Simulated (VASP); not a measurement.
## LaC2: relaxation of shape and atoms at fixed volume with PBEsol

The system is LaC2.

```
La C
1.0
    -1.94996    1.94996    3.27455
     1.94996   -1.94996    3.27455
     1.94996    1.94996   -3.27455
La C
1 2
Direct
  0.00000 0.00000 0.00000
  0.40108 0.40108 0.00000
  0.59892 0.59892 0.00000
```

* Program: VASP 6.6.1
* Task: relaxation of shape and atoms at fixed volume
* Functional: PBEsol
* Potentials or basis: VASP PAW PBE potentials, release 64 (La, C)
* Cutoff: 520 eV
* k mesh: 16 × 16 × 16
* Occupations: gaussian, width 1 eV
* Spin: no spin polarisation
* Further INCAR settings: ALGO = Normal; EDIFF = 1e-07; IBRION = 2; EDIFFG = -0.002; NSW = 80; ISIF = 4

* Pressure after relaxing: 0.0 GPa
* Band gap on the k mesh: none (metal or under the smearing width)

Final structure:
```
La C
1.0
    -1.94996    1.94996    3.27455
     1.94996   -1.94996    3.27455
     1.94996    1.94996   -3.27455
La C
1 2
Direct
  0.00000 0.00000 0.00000
  0.40108 0.40108 0.00000
  0.59892 0.59892 0.00000
```

Levels at points of the mesh, in eV from the Fermi level:
```tsv
k point	band 7	band 8	band 9	band 10	band 11	band 12
(0.00, 0.00, 0.00)	-4.69	-3.00	-3.00	0.02	0.02	0.68
(0.50, 0.00, 0.00)	-4.81	-4.44	-2.05	1.29	1.81	2.48
(0.50, 0.50, 0.00)	-3.33	-3.30	-2.86	-2.19	2.58	2.68
(0.50, 0.50, 0.50)	-3.18	-3.18	-2.48	-0.60	2.76	2.80
```

Run time: 3 min on 1 thread of AMD EPYC 9R14 (Zen 4), on a shared host, peak memory 0.39 GiB.

Caveat: the relaxation stopped at its first step, so nothing moved; the PAW data sets were made with another functional, which shifts forces and pressure a little. The run has no spin-orbit coupling, so splittings on La are missing.
